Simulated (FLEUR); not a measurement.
# TePd (P6_3/mmc) in FLEUR: notebook

The runs below take TePd through equation of state, with PBEsol.

Everything below comes from runs of FLEUR MaX-R8.1 (later development tree). Logs are shortened: lines on timing, memory, paths and dates and some standing lists are left out, and cuts for length are marked.

## (1) The crystal as given

Symmetry: P6_3/mmc, No. 194, hexagonal system. The conventional cell has a = 4.152 Å, b = 4.152 Å, c = 5.672 Å, α = 90.00°, β = 90.00°, γ = 120.00°. Te (site symmetry -6m2) has 6 Pd at 2.79 Å as nearest neighbours. Around Pd (site symmetry -3m) lie 6 Te at 2.79 Å and 2 Pd at 2.84 Å.

## (2) Equation of state, PBEsol, 19.90 Å³/atom (volume scaled by 0.94)

Contents of inp.xml:

```xml
<?xml version="1.0" encoding="UTF-8" standalone="no"?>
<fleurInput fleurInputVersion="0.39">
   <comment>
      TePd                                                                                                
   </comment>
   <calculationSetup>
      <cutoffs Kmax="4.38" Gmax="13.6" GmaxXC="13.6" numbands="0"/>
      <scfLoop itmax="60" minDistance="0.00001" maxIterBroyd="15" imix="Anderson" alpha="0.05" precondParam="0.0" spinf="2.0" sdNocoIR="T"/>
      <coreElectrons ctail="T" frcor="F" kcrel="0" coretail_lmax="0"/>
      <xcFunctional name="PBEs" relativisticCorrections="F"/>
      <magnetism jspins="1"/>
      <soc l_soc="F" theta="0.0" phi="0.0" spav="F"/>
      <expertModes spex="0" secvar="F"/>
      <geometryOptimization l_f="F" forcealpha="1.0" forcemix="BFGS" epsdisp="0.0005" epsforce="0.0002"/>
      <ldaU l_linMix="F" mixParam="0.05" spinf="1.0"/>
   </calculationSetup>
   <cell>
      <bzIntegration valenceElectrons="80.0" mode="hist" fermiSmearingEnergy="0.00183747">
         <kPointListSelection listName="default-1"/>
         <!-- k-points included here -->
         <xi:include xmlns:xi="http://www.w3.org/2001/XInclude" href="kpts.xml"> </xi:include>
      </bzIntegration>
      <!-- symmetry operations included here -->
      <xi:include xmlns:xi="http://www.w3.org/2001/XInclude" href="sym.xml"> </xi:include>
      <bulkLattice scale="0.9795861087">
         <bravaisMatrix>
            <row-1>    7.8463318419516597     0.0000000000000000     0.0000000000000000</row-1>
            <row-2>   -3.9231659209758298     6.7951227017410059     0.0000000000000000</row-2>
            <row-3>    0.0000000000000000     0.0000000000000000    10.7183376061187392</row-3>
         </bravaisMatrix>
      </bulkLattice>
   </cell>
   <atomSpecies>
[... 19 lines left out ...]
         <atomicCutoffs lmax="10" lnonsphr="10"/>
         <electronConfig flipSpins="F">
            <coreConfig>(1s1/2) (2s1/2) (2p1/2) (2p3/2) (3s1/2) (3p1/2) (3p3/2) (3d3/2) (3d5/2)</coreConfig>
            <valenceConfig>(4s1/2) (4p1/2) (4p3/2) (5s1/2) (4d3/2) (4d5/2)</valenceConfig>
            <stateOccupation state="(5s1/2)" spinUp="0.500000" spinDown="0.500000"/>
            <stateOccupation state="(4d3/2)" spinUp="1.800000" spinDown="1.800000"/>
            <stateOccupation state="(4d5/2)" spinUp="2.700000" spinDown="2.700000"/>
         </electronConfig>
         <energyParameters s="5" p="5" d="4" f="4"/>
         <lo type="SCLO" l="0" n="4" eDeriv="0"/>
         <lo type="SCLO" l="1" n="4" eDeriv="0"/>
         <lo type="SCLO" l="1" n="4" eDeriv="1"/>
         <lo type="SCLO" l="2" n="4" eDeriv="2"/>
         <lo type="SCLO" l="3" n="4" eDeriv="2"/>
      </species>
   </atomSpecies>
   <atomGroups>
      <atomGroup species="Tellurium (Te)">
         <relPos label="                   1">-1.000/3.000 1.000/3.000 -1.000/4.000</relPos>
         <relPos label="                   2">1.000/3.000 -1.000/3.000 1.000/4.000</relPos>
         <force calculate="T" relaxXYZ="TTT"/>
      </atomGroup>
      <atomGroup species="Palladium (Pd)">
         <relPos label="                   3">.0000000000 .0000000000 1.000/2.000</relPos>
         <relPos label="                   4">.0000000000 .0000000000 .0000000000</relPos>
         <force calculate="T" relaxXYZ="TTT"/>
      </atomGroup>
   </atomGroups>
   <output dos="F" band="F" slice="F">
      <checks vchk="F" cdinf="F"/>
      <bandDOS minEnergy="-.5*Htr" maxEnergy="0.5*Htr" sigma="0.015" storeEVData="T"/>
      <vacuumDOS vacdos="F" integ="F" star="F" nstars="0" locx1="0.0" locy1="0.0" locx2="0.0" locy2="0.0" nstm="0" tworkf="0.0"/>
      <unfoldingBand unfoldBand="F" supercellX="1" supercellY="1" supercellZ="1"/>
      <plotting iplot="0" polar="F">
         <plot TwoD="T" vec1="  1.0  0.0  0.0" vec2="  0.0  1.0  0.0" vec3="  0.0  0.0  1.0" zero="  0.0  0.0  0.0" file="plot"/>
      </plotting>
      <chargeDensitySlicing numkpt="0" minEigenval="0.0" maxEigenval="0.0" nnne="0" pallst="F"/>
      <specialOutput eonly="F"/>
      <moessbauerParams electricFieldGradient="T" isomerShift="T" coreHyperfine="T" valenceHyperfine="T"/>
      <magneticCircularDichroism mcd="F" energyLo="-10.0" energyUp="0.0"/>
   </output>
  <!-- We include the file relax.xml here to enable relaxations (see documentation) -->
  <xi:include xmlns:xi="http://www.w3.org/2001/XInclude" href="relax.xml"> <xi:fallback/> </xi:include>
</fleurInput>
```

Potentials or basis: all-electron, FLAPW.

Run with:

```
> inpgen -f crystal.txt -profile fastHighL
> # inp.xml edited to the form shown
> mpirun -n 4 fleur_MPI -pe_per_kpt 1
```

The log of the run:

```text
Welcome to FLEUR        (www.flapw.de)
      MaX-Release 8.1          (www.max-centre.eu)

 ========== k-point set info ==========
 Selected k-point list: default-1
 k-point list type: mesh
 7 x 7 x 5
 Number of k points: 24

 ------------Calculation Setup---------------------------
 Number of MPI-tasks      :            4
 Number of PE/node        :            4
 Number of OMP-threads    :            1
 Using exactly            1  PE per kpt
 Using exactly            1  PE per kpt
 k-points in parallel     :            4
 pe's per k-point         :            1
 No of k-point loops      :            6
 Using exactly            1  PE per kpt
 Using exactly            1  PE per kpt
 Eigenvalue solver        :       lapack
 Number of basis functions:          956
 Approximate size of matrices (H+S) per k-point:         0.014 GB
 --------------------------------------------------------
 Iteration:     1   Distance:       7.95645201 me/bohr^3
 Iteration:     2   Distance:       7.22853073 me/bohr^3
 Iteration:     3   Distance:       3.68555951 me/bohr^3
 Iteration:     4   Distance:       1.44807989 me/bohr^3
 Iteration:     5   Distance:       0.87623514 me/bohr^3
 Iteration:     6   Distance:       0.18115430 me/bohr^3
 Iteration:     7   Distance:       0.07110864 me/bohr^3
 Iteration:     8   Distance:       0.04289266 me/bohr^3
 Iteration:     9   Distance:       0.00762351 me/bohr^3
 Iteration:    10   Distance:       0.01218503 me/bohr^3
 Iteration:    11   Distance:       0.00058995 me/bohr^3
 Iteration:    12   Distance:       0.00024510 me/bohr^3
 Iteration:    13   Distance:       0.00007227 me/bohr^3
 Iteration:    14   Distance:       0.00000703 me/bohr^3

 ********************************************************************
 Run finished successfully
 Stop message:
   all done
 ********************************************************************
```

Wall time 20 s (4 MPI ranks of AMD EPYC 9R45 (Zen 5), shared host).

What came out:

| Quantity | Value |
| --- | --- |
| Free energy | -644289.3338 eV |
| Band gap on the k mesh | none (metal or under the smearing width) |
| Valence electrons inside the program's atomic spheres | Te 18.80; Pd 16.73 (radii Te 2.24, Pd 2.41 bohr) |

## (3) Equation of state, PBEsol, 20.32 Å³/atom (volume scaled by 0.96)

Changes to inp.xml since step 2:

```diff
@@ -24,3 +24,3 @@
       <xi:include xmlns:xi="http://www.w3.org/2001/XInclude" href="sym.xml"> </xi:include>
-      <bulkLattice scale="0.9795861087">
+      <bulkLattice scale="0.9864848297">
          <bravaisMatrix>
```

Potentials or basis: all-electron, FLAPW.

Run with:

```
> inpgen -f crystal.txt -profile fastHighL
> # inp.xml edited to the form shown
> mpirun -n 4 fleur_MPI -pe_per_kpt 1
```

Wall time 21 s (4 MPI ranks of AMD EPYC 9R45 (Zen 5), shared host).

It converged, with:

```
Free energy                                           : -644289.3962 eV
Band gap on the k mesh                                : none (metal or under the smearing width)
Valence electrons inside the program's atomic spheres : Te 18.79; Pd 16.71 (radii Te 2.24, Pd 2.41 bohr)
```

## (4) Equation of state, PBEsol, 20.75 Å³/atom (volume scaled by 0.98)

Changes to inp.xml since step 3:

```diff
@@ -24,3 +24,3 @@
       <xi:include xmlns:xi="http://www.w3.org/2001/XInclude" href="sym.xml"> </xi:include>
-      <bulkLattice scale="0.9864848297">
+      <bulkLattice scale="0.9932883884">
          <bravaisMatrix>
```

Run with:

```
> inpgen -f crystal.txt -profile fastHighL
> # inp.xml edited to the form shown
> mpirun -n 4 fleur_MPI -pe_per_kpt 1
```

Wall time 21 s (4 MPI ranks of AMD EPYC 9R45 (Zen 5), shared host).

The run converged. Its results:

- Free energy: -644289.4280 eV
- Band gap on the k mesh: none (metal or under the smearing width)
- Valence electrons inside the program's atomic spheres: Te 18.78; Pd 16.68 (radii Te 2.24, Pd 2.41 bohr)

## (5) Equation of state, PBEsol, 21.17 Å³/atom

Changes to inp.xml since step 4:

```diff
@@ -24,3 +24,3 @@
       <xi:include xmlns:xi="http://www.w3.org/2001/XInclude" href="sym.xml"> </xi:include>
-      <bulkLattice scale="0.9932883884">
+      <bulkLattice scale="1.0000000000">
          <bravaisMatrix>
```

Run with:

```
> inpgen -f crystal.txt -profile fastHighL
> # inp.xml edited to the form shown
> mpirun -n 4 fleur_MPI -pe_per_kpt 1
```

Wall time 22 s (4 MPI ranks of AMD EPYC 9R45 (Zen 5), shared host).

The run converged. Its results:

| Quantity | Value |
| --- | --- |
| Free energy | -644289.4330 eV |
| Band gap on the k mesh | none (metal or under the smearing width) |
| Valence electrons inside the program's atomic spheres | Te 18.76; Pd 16.65 (radii Te 2.24, Pd 2.41 bohr) |

## (6) Equation of state, PBEsol, 21.59 Å³/atom (volume scaled by 1.02)

Changes to inp.xml since step 5:

```diff
@@ -24,3 +24,3 @@
       <xi:include xmlns:xi="http://www.w3.org/2001/XInclude" href="sym.xml"> </xi:include>
-      <bulkLattice scale="1.0000000000">
+      <bulkLattice scale="1.0066227096">
          <bravaisMatrix>
```

Potentials or basis: all-electron, FLAPW.

Run with:

```
> inpgen -f crystal.txt -profile fastHighL
> # inp.xml edited to the form shown
> mpirun -n 4 fleur_MPI -pe_per_kpt 1
```

Wall time 22 s (4 MPI ranks of AMD EPYC 9R45 (Zen 5), shared host).

Results (log left out):

```yaml
Free_energy: -644289.4141 eV
Band_gap_on_the_k_mesh: none (metal or under the smearing width)
Valence_electrons_inside_the_program's_atomic_spheres: Te 18.75; Pd 16.63 (radii Te 2.24, Pd 2.41 bohr)
```

## (7) Equation of state, PBEsol, 22.02 Å³/atom (volume scaled by 1.04)

Changes to inp.xml since step 6:

```diff
@@ -24,3 +24,3 @@
       <xi:include xmlns:xi="http://www.w3.org/2001/XInclude" href="sym.xml"> </xi:include>
-      <bulkLattice scale="1.0066227096">
+      <bulkLattice scale="1.0131594038">
          <bravaisMatrix>
```

Run with:

```
> inpgen -f crystal.txt -profile fastHighL
> # inp.xml edited to the form shown
> mpirun -n 4 fleur_MPI -pe_per_kpt 1
```

It took 23 s on 4 MPI ranks of AMD EPYC 9R45 (Zen 5), shared host.

The run converged. Its results:

| Quantity | Value |
| --- | --- |
| Free energy | -644289.3739 eV |
| Band gap on the k mesh | none (metal or under the smearing width) |
| Valence electrons inside the program's atomic spheres | Te 18.74; Pd 16.61 (radii Te 2.24, Pd 2.41 bohr) |

## (8) Equation of state, PBEsol, 22.44 Å³/atom (volume scaled by 1.06)

Changes to inp.xml since step 7:

```diff
@@ -24,3 +24,3 @@
       <xi:include xmlns:xi="http://www.w3.org/2001/XInclude" href="sym.xml"> </xi:include>
-      <bulkLattice scale="1.0131594038">
+      <bulkLattice scale="1.0196128224">
          <bravaisMatrix>
```

Run with:

```
> inpgen -f crystal.txt -profile fastHighL
> # inp.xml edited to the form shown
> mpirun -n 4 fleur_MPI -pe_per_kpt 1
```

Run time: 23 s. Hardware: 4 MPI ranks of AMD EPYC 9R45 (Zen 5), shared host.

It converged, with:

```
Free energy                                           : -644289.3154 eV
Band gap on the k mesh                                : none (metal or under the smearing width)
Valence electrons inside the program's atomic spheres : Te 18.73; Pd 16.59 (radii Te 2.24, Pd 2.41 bohr)
```

## (9) Equation of state, PBEsol

Potentials or basis: all-electron, FLAPW.

No new run: the results of the series are fitted here.

Results:

| Quantity | Value |
| --- | --- |
| Equilibrium volume | 21.04 Å³/atom |
| Bulk modulus at fixed shape and positions | 116 GPa |
| Pressure derivative of the bulk modulus | 5.1 |

Energy against volume, from the lowest point:
```
volume (Å³/atom)  energy (meV/atom)
          19.900              24.79
          20.324               9.21
          20.747               1.26
          21.171               0.00
          21.594               4.72
          22.018              14.78
          22.441              29.41
```

Caveat: the cell was scaled at fixed shape and fractional positions, which overstates the stiffness of a crystal with free parameters, most of all of layers and chains. Spin-orbit coupling is left out, which matters for the levels of Te.
